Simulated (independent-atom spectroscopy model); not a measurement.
# Electron backscattering and penetration of SrSb₂O₆

Material: SrSb₂O₆, density 5.491 g/cm³ (from a cell in the Crystallography Open Database). Monte Carlo simulation with 6000 electron tracks, free-atom Dirac elastic cross sections and the Joy-Luo stopping power; no straggling, secondaries or channelling.

Beam tilt 70° from the normal.

```
beam (keV)  backscatter coefficient  mean exit energy / beam energy  depth holding 99 % of tracks (nm)  median deposition depth (nm)  radius holding 90 % of exits (nm)
         5                     0.58                            0.79                                160                            34                                100
        20                     0.60                            0.82                               1500                           370                                870
        50                     0.61                            0.83                               6700                          1800                               4000
```

Run: 1.2 s of CPU time on 1 thread of Intel(R) Xeon(R) Processor @ 2.60GHz (shared host), peak memory 0.87 GiB.
